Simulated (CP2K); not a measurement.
The system is B2W.

```
CELL_PARAMETERS angstrom
3.02000 0.00000 0.00000
-1.51000 2.61540 0.00000
0.00000 0.00000 3.05000
ATOMIC_POSITIONS crystal
W 0.00000 0.00000 0.00000
B 0.66667 0.33333 0.50000
B 0.33333 0.66667 0.50000
```

Base run:

| Item | Value |
| --- | --- |
| Program | CP2K 2026.2 |
| Functional | TASK |
| Potentials or basis | POTENTIAL_UZH W GTH-SCAN-q14, B GTH-SCAN-q3; TZVP-MOLOPT-SCAN-GTH basis |
| Density cutoff | 9184 eV |
| k mesh | 10 × 10 × 9 |
| Occupations | fermi-dirac, width 0.01 eV |
| Spin | no spin polarisation |

Its results: band gap on the k mesh none (metal or under the smearing width); pressure 30.5 GPa.

Q: The run is repeated on the same cell with these changes: functional from TASK to r2SCAN; occupations from fermi-dirac, width 0.01 eV to fermi-dirac, width 0.05 eV. What comes out?

A: Band gap on the k mesh none (metal or under the smearing width); pressure 26.8 GPa.

Caveats: spin-orbit coupling is left out, which moves the levels of the heavy elements; the basis of atomic orbitals isn't converged, which shifts pressures, moduli and gaps; the pressure on the cell as given is tens of GPa (some runs); the potentials were made for another functional, which shifts forces and pressure (some runs); so large a pressure means that the cell lies far from this level's equilibrium, or that cutoff or potentials fall short (some runs).

Wall-clock times with 3 atoms in the input: r2SCAN band structure, 3.6 min; TASK band structure, 3.7 min. They ran on one thread of Arm Neoverse V2. Launch command: `OMP_NUM_THREADS=1 cp2k.psmp -i b2w_bands.inp -o b2w_bands.out`. This isn't a like-for-like benchmark. The hosts were shared with other jobs, which can slow a run.
